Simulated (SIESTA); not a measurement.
The system is TiSe.

```
Se Ti
1.0
     3.55900    0.00000    0.00000
    -1.77950    3.08218    0.00000
     0.00000    0.00000    6.22000
Se Ti
2 2
Direct
  0.66667 0.33333 0.75000
  0.33333 0.66667 0.25000
  0.00000 0.00000 0.50000
  0.00000 0.00000 0.00000
```

Base run:

* Program: SIESTA 5.4.2
* Functional: PBE
* Potentials or basis: PseudoDojo 0.4 standard (PBE files)
* Basis: DZP (energy shift 0.003 Ry; two zetas on semicore shells)
* Grid cutoff: 800 Ry
* Energy shift: 0.003 Ry
* k mesh: 9 × 9 × 5
* Occupations: fermi-dirac, width 0.05 eV
* Spin: no spin polarisation
* Hubbard terms: Ti d U = 2 eV

Its results: band gap on the k mesh none (metal or under the smearing width); pressure 10.8 GPa.

Q: The run is repeated on the same cell with these changes: hubbard terms from Ti d U = 2 eV to none. What comes out?

A: Band gap on the k mesh none (metal or under the smearing width); pressure 7.4 GPa.

Caveats: the basis of atomic orbitals isn't converged, which shifts pressures, moduli and gaps; U without spin polarisation on a metal has little footing (some runs).

Wall time of the runs with 4 atoms in the input: PBE band structure, 87 s; PBE+U band structure, 5.5 min. They ran on one thread of Arm Neoverse V2. Launch command of the longer: `siesta TiSe.fdf > TiSe.out 2>&1`. The times give a sense of scale, and aren't a controlled comparison. The hosts were shared, so the times are rough.
